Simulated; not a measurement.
A relaxation computed with an electronic-structure code, from input to last step.

```yaml
crystal:
  lattice:
    - [11.6, 0.0, 0.0]
    - [0.0, 9.3, 0.0]
    - [0.0, 0.0, 4.914322748]
  atoms:
    - { symbol: "Y", position: [0.3887922654, 0.5, 0.0], spin: 1.5 }
    - { symbol: S, position: [0.3887922654, 0.5, 0.5], spin: 0.5 }
    - { symbol: S, position: [0.6112077346, 0.5, 0.0], spin: 0.5 }
    - { symbol: "Y", position: [0.6112077346, 0.5, 0.5], spin: 1.5 }
basis:
  ecutwfc: 420
kpoints:
  mp_grid: { grid: [1, 1, 13] }
hamiltonian:
  xc: pbesol
scf:
  occupations: { method: gaussian, width: 0.05 }
output:
  forces: true
  stress: true
  eigenvalues: true
  populations: true
  write_density: true
  write_potential: true
  elf: true
  volumetric_format: npy
magnetization:
  spin_polarized: true
relax:
  adjacent_minimum: "off"
  f_tol: 0.01
  max_steps: 45
  cell: { fix: [a, b, alpha, beta, gamma], stress_tol: 0.03 }
```

```bash
dft run input.yaml --threads 2 --pin off --max-ram 5120MiB --backend cpu --events-out ev --progress --plain --runs-dir out
```

Method: DFT PBEsol, scalar-relativistic, plane waves, PAW.

Of 6 frames 6 are shown, positions in Å and forces in eV/Å; the SCF threshold varies from step to step. Steps run on the plane waves of an earlier cell, with a Pulay correction in the pressure. The basis is chosen afresh for the last frame, the zero of the energies, and can be on the way; energy and pressure step there, also at an unchanged geometry.

```xyz
4
Lattice="11.6000 0.0000 0.0000 0.0000 9.3000 0.0000 0.0000 0.0000 4.9143" Properties=species:S:1:pos:R:3:forces:R:3 pbc="T T T" step=1 free_energy_over_end_meV_per_atom=140.01 pressure_GPa=1.18
Y     4.5100    4.6500    0.0000    0.9770    0.0000    0.0000
S     4.5100    4.6500    2.4572   -0.9820    0.0000    0.0000
S     7.0900    4.6500    0.0000    0.9820    0.0000    0.0000
Y     7.0900    4.6500    2.4572   -0.9770    0.0000    0.0000
4
Lattice="11.6000 0.0000 0.0000 0.0000 9.3000 0.0000 0.0000 0.0000 5.0708" Properties=species:S:1:pos:R:3:forces:R:3 pbc="T T T" step=2 free_energy_over_end_meV_per_atom=3.48 pressure_GPa=0.16
Y     4.7045    4.6500    0.0000   -0.2060    0.0000    0.0000
S     4.3150    4.6500    2.5354    0.0580    0.0000    0.0000
S     7.2850    4.6500    0.0000   -0.0580    0.0000    0.0000
Y     6.8955    4.6500    2.5354    0.2060    0.0000    0.0000
4
Lattice="11.6000 0.0000 0.0000 0.0000 9.3000 0.0000 0.0000 0.0000 5.1197" Properties=species:S:1:pos:R:3:forces:R:3 pbc="T T T" step=3 free_energy_over_end_meV_per_atom=0.59 pressure_GPa=-0.11
Y     4.6650    4.6500    0.0000    0.1500    0.0000    0.0000
S     4.3438    4.6500    2.5599    0.0340    0.0000    0.0000
S     7.2562    4.6500    0.0000   -0.0340    0.0000    0.0000
Y     6.9350    4.6500    2.5599   -0.1500    0.0000    0.0000
4
Lattice="11.6000 0.0000 0.0000 0.0000 9.3000 0.0000 0.0000 0.0000 5.1159" Properties=species:S:1:pos:R:3:forces:R:3 pbc="T T T" step=4 free_energy_over_end_meV_per_atom=0.26 pressure_GPa=-0.01
Y     4.6775    4.6500    0.0000   -0.0260    0.0000    0.0000
S     4.3512    4.6500    2.5579   -0.0880    0.0000    0.0000
S     7.2488    4.6500    0.0000    0.0880    0.0000    0.0000
Y     6.9225    4.6500    2.5579    0.0260    0.0000    0.0000
4
Lattice="11.6000 0.0000 0.0000 0.0000 9.3000 0.0000 0.0000 0.0000 5.1131" Properties=species:S:1:pos:R:3:forces:R:3 pbc="T T T" step=5 free_energy_over_end_meV_per_atom=0.03 pressure_GPa=-0.04
Y     4.6791    4.6500    0.0000    0.0020    0.0000    0.0000
S     4.3402    4.6500    2.5566   -0.0010    0.0000    0.0000
S     7.2598    4.6500    0.0000    0.0010    0.0000    0.0000
Y     6.9209    4.6500    2.5566   -0.0020    0.0000    0.0000
4
Lattice="11.6000 0.0000 0.0000 0.0000 9.3000 0.0000 0.0000 0.0000 5.1131" Properties=species:S:1:pos:R:3:forces:R:3 pbc="T T T" step=6 free_energy_over_end_meV_per_atom=0.00 pressure_GPa=-0.04
Y     4.6791    4.6500    0.0000    0.0020    0.0000    0.0000
S     4.3402    4.6500    2.5566   -0.0010    0.0000    0.0000
S     7.2598    4.6500    0.0000    0.0010    0.0000    0.0000
Y     6.9209    4.6500    2.5566   -0.0020    0.0000    0.0000
```

The run took 72 s on 2 threads of Arm Neoverse V2 (shared host), peak memory 0.8 GiB.